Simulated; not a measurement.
Mg5Se: the effect of target pressure

Crystal: Mg5Se.

```
Se Mg
1.0
     5.42047   -1.72051    0.00000
     5.42047    1.72051    0.00000
    -2.39049    0.00000    7.55143
Se Mg
1 5
Direct
  0.58323 0.58323 0.70353
  0.27959 0.27959 0.67299
  0.95013 0.95013 0.45440
  0.65687 0.65687 0.29167
  0.33964 0.33964 0.10467
  0.02386 0.02386 0.93941
```

The cell comes from a database or a generator and needn't be the stable form of this composition.

Alike in all runs:

* Program: an electronic-structure code
* Task: relaxation of cell and atoms
* Functional: PBEsol
* Potentials or basis: built-in PAW
* Cutoff: 420 eV (not typed: the program's choice for these potentials)
* k mesh: 8 × 8 × 4
* Occupations: fermi-dirac, width 0.05 eV
* Spin: no spin polarisation

Each run relaxes the cell or the atoms first.

| target pressure | relaxed volume (Å³/atom) |
| --- | --- |
| 0 GPa | 22.78 |
| 2 GPa | 21.63 |
| 5 GPa | 20.23 |
| 10 GPa | 18.32 |
| 20 GPa | 16.43 |
| 30 GPa | ? |

Q: What does the run with target pressure 30 GPa give?

A: Relaxed volume 15.16 Å³/atom.

Worked out: A parabola through the other rows of the relaxed volume, of slope 0.195 Å³/atom per GPa there, extrapolates to 17.10 Å³/atom, against the run's 15.16.

Caveats: the plane-wave basis is chosen anew once the cell has moved, so the energies of steps on either side of that aren't comparable; the PAW data sets come from PBE, with cores solved anew for the run's functional, which leaves a small shift of forces and pressure; the volume moved by over 15 % (some runs).

Timing: 6 timed runs behind this (PBEsol cell relaxation; inputs of 6 atoms) took 93 s to 5.2 min of wall time each (median 3.1 min), on 2 threads of Intel Xeon Platinum 8375C (Ice Lake). Launch command: `dft run input.yaml --threads 2 --pin off --max-ram 5632MiB --backend cpu --events-out ev --progress --plain --runs-dir out`. The hosts were shared with other jobs. The program was a development build.
